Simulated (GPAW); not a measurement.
SnS:

```
CELL_PARAMETERS angstrom
0.00000 3.26514 3.26514
3.26514 0.00000 3.26514
3.26514 3.26514 0.00000
ATOMIC_POSITIONS crystal
Sn 0.00000 0.00000 0.00000
S 0.25000 0.25000 0.25000
```

Measurements of this composition are mostly on another form, of space group No. 62.

Base run:

```yaml
Program: GPAW 26.7.0
Functional: LDA
Potentials_or_basis: the program's PAW data sets (release 1.2.1) made for this functional
Cutoff: 450 eV
Basis: pw
k_mesh: 6 × 6 × 6
Occupations: fermi-dirac, width 0.001 eV
Spin: no spin polarisation
```

Its results: band gap on the k mesh 0.19 eV, indirect (least direct gap 0.64 eV); electronic dielectric tensor (diagonal) 10.19.

**Question.** The run is repeated on the same cell with these changes: functional from LDA to GLLB-SC. What comes out?

**Answer.** Band gap on the k mesh, kohn-sham part alone 0.67 eV, indirect (least direct gap 1.06 eV); electronic dielectric tensor (diagonal) 7.05.

Caveats: the gap is small at this level, which inflates the dielectric constant; the long-wavelength limit can be off by a per cent or two; spin-orbit coupling is left out, which moves the levels of the heavy elements; a model potential gives levels but no total energy (some runs); response on these states lacks terms of the Hamiltonian (some runs).

A k mesh can miss the band edges.

Time and hardware: two timed runs behind this (inputs of 2 atoms) took 3.3 min of wall time each, on one thread of Arm Neoverse V2. The hosts were shared with other jobs.
